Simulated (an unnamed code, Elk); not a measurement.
# Density of states of MnRh

```cif
data_structure
_symmetry_space_group_name_H-M 'P4/mmm'
_symmetry_Int_Tables_number 123
_cell_length_a 2.7789
_cell_length_b 2.7789
_cell_length_c 3.5600
_cell_angle_alpha 90.000
_cell_angle_beta 90.000
_cell_angle_gamma 90.000
_cell_volume 27.49
loop_
_atom_site_label
_atom_site_type_symbol
_atom_site_symmetry_multiplicity
_atom_site_Wyckoff_symbol
_atom_site_fract_x
_atom_site_fract_y
_atom_site_fract_z
_atom_site_occupancy
Mn1 Mn 1 a 0.00000 0.00000 0.00000 1
Rh1 Rh 1 d 0.50000 0.50000 0.50000 1
```

The runs use the primitive cell with vectors (2.779, 0.000, 0.000), (0.000, 2.779, 0.000), (0.000, 0.000, 3.560) Å, to which the k mesh refers.

It takes space group P4/mmm (No. 123, tetragonal). Conventional cell: a = 2.779 Å, b = 2.779 Å, c = 3.560 Å, α = 90.00°, β = 90.00°, γ = 90.00°. Mn (site symmetry 4/mmm) is surrounded by 8 Rh at 2.65 Å and 4 Mn at 2.78 Å. Rh (site symmetry 4/mmm) has 8 Mn at 2.65 Å and 4 Rh at 2.78 Å as nearest neighbours.

The geometry is COD entry 1538826, unchecked; take it as a test cell.

Runs of this kind can end on a higher state of the open shell or of the magnetic order, so this needn't be the ground state of the method.

Method: DFT, PBE, all-electron APW+lo, Dirac cores, scalar-relativistic bands in Elk 11.2.3 with local patches.

The runs use a Γ-centred 10×10×8 k mesh, Fermi–Dirac smearing of 0.0816 eV, R·Kmax = 8 on the mean sphere radius, lmax = 10, spin-polarised from start moments Mn1 up, ending with a cell moment of 3.34 μB; the unnamed code's LAPW agrees with Elk's plain run of this crystal in finding no gap and within 0.2 μB a magnetic atom in the moment (where the two part, Elk's levels and gaps are left out).

States per eV and cell, averaged over 0.6 eV, from -7.8 to 5.9 eV, with energies (bin centres) from the Fermi level; empty bins are left out. The partial columns, the largest 5 alone, are parts inside the muffin-tin spheres by angular momentum, or the part between the spheres (interstitial), summed over atoms of an element and both spins.

| E (eV) | spin-up | spin-down | Mn d | Rh d | interstitial | Rh p | Mn p |
| --- | --- | --- | --- | --- | --- | --- | --- |
| -7.6 | 0.04 | 0.01 | 0.00 | 0.00 | 0.02 | 0.00 | 0.00 |
| -7.1 | 0.08 | 0.05 | 0.00 | 0.00 | 0.07 | 0.00 | 0.00 |
| -6.5 | 0.12 | 0.09 | 0.00 | 0.01 | 0.11 | 0.01 | 0.01 |
| -5.9 | 0.23 | 0.14 | 0.01 | 0.04 | 0.17 | 0.01 | 0.01 |
| -5.3 | 0.80 | 0.27 | 0.13 | 0.30 | 0.40 | 0.03 | 0.02 |
| -4.8 | 1.55 | 0.85 | 0.42 | 0.95 | 0.70 | 0.04 | 0.04 |
| -4.2 | 1.63 | 1.32 | 0.61 | 1.39 | 0.71 | 0.05 | 0.06 |
| -3.6 | 1.42 | 1.66 | 0.67 | 1.58 | 0.65 | 0.05 | 0.07 |
| -3.0 | 1.86 | 1.19 | 0.92 | 1.41 | 0.55 | 0.06 | 0.06 |
| -2.4 | 2.13 | 1.31 | 1.22 | 1.47 | 0.55 | 0.08 | 0.06 |
| -1.9 | 2.03 | 1.51 | 1.37 | 1.56 | 0.45 | 0.06 | 0.05 |
| -1.3 | 1.80 | 1.13 | 1.11 | 1.33 | 0.34 | 0.06 | 0.04 |
| -0.7 | 1.98 | 0.83 | 1.17 | 1.19 | 0.30 | 0.07 | 0.04 |
| -0.1 | 1.55 | 0.87 | 1.04 | 1.00 | 0.26 | 0.06 | 0.03 |
| 0.5 | 1.09 | 1.28 | 1.24 | 0.78 | 0.25 | 0.05 | 0.02 |
| 1.0 | 0.31 | 1.46 | 1.06 | 0.44 | 0.19 | 0.04 | 0.02 |
| 1.6 | 0.24 | 2.11 | 1.58 | 0.46 | 0.21 | 0.04 | 0.03 |
| 2.2 | 0.24 | 1.85 | 1.44 | 0.39 | 0.17 | 0.03 | 0.03 |
| 2.8 | 0.29 | 0.78 | 0.57 | 0.24 | 0.14 | 0.04 | 0.04 |
| 3.3 | 0.29 | 0.32 | 0.21 | 0.15 | 0.14 | 0.04 | 0.04 |
| 3.9 | 0.26 | 0.35 | 0.21 | 0.12 | 0.15 | 0.05 | 0.05 |
| 4.5 | 0.24 | 0.34 | 0.17 | 0.10 | 0.16 | 0.06 | 0.05 |
| 5.1 | 0.21 | 0.29 | 0.13 | 0.09 | 0.15 | 0.06 | 0.05 |
| 5.7 | 0.18 | 0.25 | 0.10 | 0.07 | 0.14 | 0.05 | 0.05 |

Problem. Where is the centre of the filled Mn d states between -15 eV and the top of the filled states?

Solution. -2.22 eV from the Fermi level.

Wall-clock times with 2 atoms in the input: unnamed code, 1.9 min on one thread of Intel Xeon Platinum 8559C (Emerald Rapids). The times give a sense of scale. Some hosts were shared, and the unnamed code was a development build.
